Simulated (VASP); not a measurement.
This VASP 6.6.1 run on Ga3Ni2 needs a look.

INCAR

```
SYSTEM = Ga3Ni2
PREC = Accurate
ENCUT = 550
EDIFF = 1E-7
ISMEAR = -1
SIGMA = 0.05
LREAL = .False.
LASPH = .True.
NELM = 87
ALGO = Normal
ISIF = 2
LWAVE = .False.
LCHARG = .False.
LNONCOLLINEAR = .True.
MAGMOM = 0 0 0 0 0 0 0 0 0 0 0 1 0 0 1
LORBIT = 11
LMAXMIX = 4
LDAU = .True.
LDAUTYPE = 2
LDAUL = -1 2
LDAUU = 0 6.2
LDAUJ = 0 0
LDAUPRINT = 1
GGA = PE
IVDW = 11
ICORELEVEL = 1
```

The input KPOINTS:

```
Automatic mesh
0
Gamma
  1 1 1
  0 0 0
```

File POSCAR:

```
Ga3Ni2
1.0
    4.0500000000      0.0000000000      0.0000000000
   -2.0250000000      3.5074028853      0.0000000000
    0.0000000000      0.0000000000      4.8900000000
Ga Ni
3 2
Cartesian
    2.0446506000      1.1189246537      1.8478869900
   -0.0355610250      2.3250959541      3.0501717300
   -0.0111010500      0.0007786434     -0.0176822400
    2.0466411750      1.1583513695      4.1993412900
    0.0094446000      2.3810705967      0.7174803600
```

Potentials or basis: VASP PAW PBE potentials, release 64 (Ga_d_GW, Ni_GW).

The run is started by

```console
$ cat potpaw_PBE.64/Ga_d_GW/POTCAR potpaw_PBE.64/Ni_GW/POTCAR > POTCAR
$ mpirun -np 1 vasp_ncl > vasp.out
```

OUTCAR:

```text
SYSTEM = Ga3Ni2
   PREC = Accurate
   ENCUT = 550
   EDIFF = 1E-7
   ISMEAR = -1
   LREAL = .False.
   LASPH = .True.
   NELM = 87
   ISIF = 2
   LNONCOLLINEAR = .True.
   LORBIT = 11
   GGA = PE
   IVDW = 11
 IVDW          = 11

 ion  position               nearest neighbor table
   1  0.664  0.319  0.378-   4 2.35   5 2.51   4 2.54   2 2.60   2 2.60   5 2.63   5 2.65   2 2.69

[... 422 lines left out ...]
  energy  without entropy=       -8.1338755927  energy(sigma->0) =       -8.13517833

 total charge

# of ion       s       p       d       f       tot
--------------------------------------------------
    1        0.733   0.946  10.005   0.000  11.684
    2        0.730   0.947  10.008   0.000  11.684
    3        0.862   0.626  10.031   0.000  11.519
    4        0.292   0.423  10.201   0.005  10.921
    5        0.295   0.415  10.218   0.005  10.933
--------------------------------------------------
tot          2.912   3.356  50.463   0.010  56.741

 magnetization (x)

# of ion       s       p       d       f       tot
--------------------------------------------------
    1        0.001   0.002  -0.000   0.000   0.003
    2        0.000  -0.002   0.001   0.000  -0.001
    3        0.000  -0.000   0.000   0.000   0.000
    4        0.000   0.001  -0.013   0.000  -0.011
    5        0.000  -0.001  -0.007  -0.000  -0.008
--------------------------------------------------
tot          0.002   0.001  -0.020   0.000  -0.017

 magnetization (y)

# of ion       s       p       d       f       tot
--------------------------------------------------
    1        0.001  -0.002   0.000   0.000  -0.001
    2        0.000   0.000  -0.000   0.000  -0.000
    3        0.000   0.001  -0.000   0.000   0.001
    4       -0.000  -0.001  -0.008  -0.000  -0.009
    5       -0.000   0.001   0.013   0.000   0.014
--------------------------------------------------
tot          0.001  -0.002   0.005   0.000   0.004

 magnetization (z)

# of ion       s       p       d       f       tot
--------------------------------------------------
    1        0.004   0.209   0.013   0.000   0.226
    2        0.002   0.183   0.018   0.000   0.202
    3       -0.010  -0.029   0.028   0.000  -0.011
    4        0.002   0.070  -0.005   0.001   0.067
    5        0.001   0.045   0.236   0.001   0.282
--------------------------------------------------
tot         -0.001   0.478   0.289   0.001   0.767
```

On the terminal:

```text
POSCAR found type information on POSCAR GaNi
[... 25 lines left out ...]
 -----------------------------------------------------------------------------
```

Q: What happened, and what is wrong with the input?

A: The run did not converge. The input holds a flaw that was put in on purpose: one k point for a small cell (k = 1 × 1 × 1).

Cost: the VASP run behind this (5 atoms in its input) lasted 2.6 min of wall time on one MPI rank of AMD EPYC 9R45 (Zen 5). The host was shared, so the time is rough.
